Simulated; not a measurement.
Molecular dynamics on a 2×2×2 supercell (32 atoms) of SnO (P4/nmm), relaxed with r2SCAN+rVV10. Forces come from r2SCAN: a Nosé-Hoover thermostat at fixed volume, 1700 K, steps of 1 fs. Classical nuclei, no spin polarisation; a few dozen steps show the first response, not equilibrium.

```yaml
crystal:
  lattice:
    - [7.5852977016, 0.0, 0.0]
    - [0.0, 7.5852977016, 0.0]
    - [0.0, 0.0, 9.5164277267]
  atoms:
    - { symbol: Sn, position: [0.25, 0.0, 0.1205170411] }
    - { symbol: Sn, position: [0.0, 0.25, 0.3794829589] }
    - { symbol: O, position: [0.0, 0.0, 0.0] }
    - { symbol: O, position: [0.25, 0.25, 0.0] }
    - { symbol: Sn, position: [0.25, 0.0, 0.6205170411] }
    - { symbol: Sn, position: [0.0, 0.25, 0.8794829589] }
    - { symbol: O, position: [0.0, 0.0, 0.5] }
    - { symbol: O, position: [0.25, 0.25, 0.5] }
    - { symbol: Sn, position: [0.25, 0.5, 0.1205170411] }
    - { symbol: Sn, position: [0.0, 0.75, 0.3794829589] }
    - { symbol: O, position: [0.0, 0.5, 0.0] }
    - { symbol: O, position: [0.25, 0.75, 0.0] }
    - { symbol: Sn, position: [0.25, 0.5, 0.6205170411] }
    - { symbol: Sn, position: [0.0, 0.75, 0.8794829589] }
    - { symbol: O, position: [0.0, 0.5, 0.5] }
    - { symbol: O, position: [0.25, 0.75, 0.5] }
    - { symbol: Sn, position: [0.75, 0.0, 0.1205170411] }
    - { symbol: Sn, position: [0.5, 0.25, 0.3794829589] }
    - { symbol: O, position: [0.5, 0.0, 0.0] }
    - { symbol: O, position: [0.75, 0.25, 0.0] }
    - { symbol: Sn, position: [0.75, 0.0, 0.6205170411] }
    - { symbol: Sn, position: [0.5, 0.25, 0.8794829589] }
    - { symbol: O, position: [0.5, 0.0, 0.5] }
    - { symbol: O, position: [0.75, 0.25, 0.5] }
    - { symbol: Sn, position: [0.75, 0.5, 0.1205170411] }
    - { symbol: Sn, position: [0.5, 0.75, 0.3794829589] }
    - { symbol: O, position: [0.5, 0.5, 0.0] }
    - { symbol: O, position: [0.75, 0.75, 0.0] }
    - { symbol: Sn, position: [0.75, 0.5, 0.6205170411] }
    - { symbol: Sn, position: [0.5, 0.75, 0.8794829589] }
    - { symbol: O, position: [0.5, 0.5, 0.5] }
    - { symbol: O, position: [0.75, 0.75, 0.5] }
kpoints:
  mp_grid: { grid: [2, 2, 2] }
hamiltonian:
  xc: r2scan
scf:
  occupations: { method: fermi_dirac, width: 0.146 }
md:
  ensemble: nvt_nose_hoover
  temperature: 1700
  timestep: 1.0
  n_steps: 30
  initial_velocities: maxwell_boltzmann
  seed: 2397
```

Command: `dft run input.yaml --threads 4 --pin off --max-ram 3686MiB --backend cpu --events-out ev --progress --plain --runs-dir out`. It ended after 7.7 min on 4 threads of Arm Neoverse V2 (shared host); peak host memory 2.9 GiB.

```
step  t (fs)  T (K)  free energy F from step 0 (meV/atom)  kinetic energy (meV/atom)  largest force (eV/Å)
   0       0   1700                                   0.0                      212.9                  0.05
   1       1   1695                                   0.6                      212.2                  0.23
   2       2   1680                                   2.6                      210.3                  0.46
   3       3   1655                                   5.7                      207.2                  0.70
   4       4   1620                                  10.0                      202.9                  0.97
   5       5   1577                                  15.4                      197.5                  1.26
   6       6   1526                                  21.8                      191.1                  1.56
   7       7   1469                                  29.0                      183.9                  1.87
   8       8   1406                                  36.9                      176.1                  2.19
   9       9   1340                                  45.2                      167.8                  2.51
  10      10   1271                                  53.9                      159.1                  2.83
  11      11   1202                                  62.6                      150.5                  3.13
  12      12   1134                                  71.2                      141.9                  3.39
  13      13   1068                                  79.4                      133.8                  3.62
  14      14   1008                                  87.1                      126.2                  3.80
  15      15    953                                  94.0                      119.3                  3.99
  16      16    905                                 100.0                      113.4                  4.12
  17      17    865                                 105.1                      108.4                  4.19
  18      18    834                                 109.2                      104.4                  4.20
```

The temperature goes from 1700 K to 834 K in 18 fs. The thermostat hasn't had time to restore it. The atoms start on their lattice sites with kinetic energy alone, so much of it first passes into potential energy. By the last step the atoms have moved 0.15 Å in the root mean square, the drift of the whole cell taken out, 0.30 Å at most. The job's limit cut the run after 18 of 30 steps.

Positions (Å) and forces (eV/Å) at step 18:
```
Sn   1.930  -0.053   1.166    -0.980   0.503   0.543
Sn   0.008   1.904   3.584    -0.260   0.019   0.033
O   -0.060   0.097  -0.055     1.148  -1.262   0.511
O    1.708   1.979  -0.156     3.495  -0.109   1.635
Sn   1.791  -0.059   5.890     1.226   0.366   0.401
Sn   0.033   1.921   8.413    -2.627  -1.654  -2.824
O    0.230  -0.127   4.615    -1.564   1.666   0.590
O    1.904   1.778   4.692     0.049   1.057   0.447
Sn   1.776   3.799   1.107     1.006  -0.956   1.193
Sn  -0.011   5.691   3.700     0.422  -1.436  -2.260
O   -0.187   3.646  -0.048     1.505   2.292  -0.125
O    1.999   5.651   0.201    -1.699   0.259  -1.292
Sn   1.946   3.795   5.946     0.190  -0.680  -0.677
Sn   0.119   5.561   8.364    -1.184   1.327   0.274
O   -0.098   3.716   4.749     1.290   0.354   0.089
O    1.905   5.493   4.705     0.000   0.752   0.432
Sn   5.747  -0.015   1.222     0.228   0.117  -0.309
Sn   3.752   1.990   3.573     0.562  -0.180   0.216
O    3.713  -0.089   0.073     0.148   0.865  -0.531
O    5.671   1.839   0.122    -0.947   0.089  -0.497
Sn   5.653  -0.033   5.892    -0.177   1.660   1.056
Sn   3.759   1.785   8.423     0.390   0.797   0.203
O    3.807  -0.099   4.730    -0.092   1.200   1.206
O    5.593   2.017   4.925     0.478  -2.232  -0.862
Sn   5.714   3.826   1.058    -1.954   0.149   1.496
Sn   3.818   5.834   3.633    -0.255  -2.078  -1.262
O    3.684   3.844   0.058     0.883  -0.597  -0.820
O    5.743   5.842  -0.002    -0.057  -1.377  -0.907
Sn   5.773   3.881   5.886    -1.038  -0.930   1.352
Sn   3.733   5.741   8.253     0.777  -0.601   1.387
O    3.840   3.758   4.716    -0.197   1.126   0.448
O    5.847   5.765   4.910    -0.769  -0.507  -1.142
```
